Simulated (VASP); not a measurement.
## BW2 under changes of volume

One of the cells (12.501 Å³/atom); the others are scaled copies at fixed shape and fractional positions:

```
W B
1.0
    -2.80244    2.80244    2.38771
     2.80244   -2.80244    2.38771
     2.80244    2.80244   -2.38771
W B
4 2
Direct
  0.83080 0.66920 0.50000
  0.33080 0.83080 0.16160
  0.16920 0.33080 0.50000
  0.66920 0.16920 0.83840
  0.75000 0.75000 0.00000
  0.25000 0.25000 0.00000
```

- Program: VASP 6.6.1
- Functional: PBEsol
- Potentials or basis: VASP PAW PBE potentials, release 64 (W_sv, B)
- Cutoff: 520 eV
- k mesh: 7 × 7 × 7
- Occupations: fermi-dirac, width 0.05 eV
- Spin: no spin polarisation

| volume (Å³/atom) | energy over the lowest point (meV/atom) | pressure (GPa) | largest force (eV/Å) |
| --- | --- | --- | --- |
| 11.521 | 38.50 | 21.1 | 0.004 |
| 11.766 | 12.88 | 12.3 | 0.044 |
| 12.011 | 0.00 | 4.4 | 0.078 |
| 12.501 | 7.70 | -9.2 | 0.133 |
| 12.747 | ? | ? | ? |
| 12.992 | 53.01 | -20.2 | 0.177 |

What does the run at 12.747 Å³/atom give?

Energy over the lowest point 26.12 meV/atom; pressure -15.0 GPa; largest force 0.156 eV/Å.

Worked out: A Birch-Murnaghan fit of order 3 (a polynomial in V^(-2/3)) to the other rows has its minimum at 12.16 Å³/atom with B0 = V·E''(V) = 350 GPa and B' = 4.2 at fixed shape and positions, which overstates the stiffness. It gives 26.17 meV/atom at 12.747 Å³/atom, against the run's 26.12, and -dE/dV = -14.9 GPa, against -15.0.

Energies are extrapolated to zero smearing.

Caveats: the PAW data sets were made with another functional, which shifts forces and pressure a little.

Timing: 6 timed runs behind this (PBEsol equation of state; inputs of 6 atoms) took 34 to 38 s of wall time each (median 35 s), on 2 MPI ranks of Intel Xeon Platinum 8488C (Sapphire Rapids). Launch command: `mpirun -np 2 vasp_std > vasp.out`. The hosts were shared with other jobs.
